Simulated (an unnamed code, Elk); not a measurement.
**Bonding profile in EuZn**

```
Eu Zn
1.0
     3.80800    0.00000    0.00000
     0.00000    3.80800    0.00000
     0.00000    0.00000    3.80800
Eu Zn
1 1
Direct
  0.00000 0.00000 0.00000
  0.50000 0.50000 0.50000
```

Atom numbers follow the list: Eu1, Zn2.

The cell is COD entry 1524569, as deposited and not checked against the literature; nothing was relaxed.

Semilocal functionals without a Hubbard term describe localised f shells poorly; where the shell is localised, the real material differs.

Runs of this kind can end on a higher state of the open shell or of the magnetic order, so this needn't be the ground state of the method.

Spin–orbit coupling is left out, though it moves levels of the heavy atoms by tenths of an eV or more.

These are results of Elk 11.2.3 with local patches, DFT, PBE, all-electron APW+lo, Dirac cores, scalar-relativistic bands, not measurements.

The runs use a Γ-centred 8×8×8 k mesh, Fermi–Dirac smearing of 0.0544 eV, R·Kmax = 8 on the mean sphere radius, lmax = 10, spin-polarised from start moments Eu1 up, ending with a cell moment of 7.17 μB; the unnamed code's LAPW agrees with Elk's plain run of this crystal in finding no gap and within 0.2 μB a magnetic atom in the moment (where the two part, Elk's levels and gaps are left out).

The line runs from the nucleus of Zn2 to its nearest neighbour, Eu1 or a periodic image of it, 3.298 Å away.

Sphere radii: Eu 2.80, Zn 2.40 bohr.

The ELF can kink where the line crosses a sphere's surface.

Rows next to the minimum are withheld:

```
x (Å)  density (e/Å³)   ELF  spin density (μB/Å³)
0.112             433  0.75               -0.0257
0.279            46.7  0.68               -0.0138
0.447            12.4  0.71              -0.00386
0.615            2.92  0.40              -0.00177
0.783             0.9  0.20             -7.63e-05
0.950           0.396  0.18               0.00187
1.118           0.228  0.24               0.00375
2.124           0.337  0.30                0.0567
2.292           0.747  0.54                 0.131
2.459            1.69  0.62                 0.338
2.627             3.7  0.46                 0.948
2.795            10.2  0.32                  2.94
2.962            56.2  0.71                  9.67
3.130             259  0.31                  18.5
```

Question: What are the place and value of the density minimum between the two nuclei?

Answer: 0.11 e/Å³, about 1.62 Å from Zn2, where the ELF is 0.15.

Wall times with 2 atoms in the input: unnamed code, 70 s, on one thread (processor not recorded). The unnamed code was a development build.
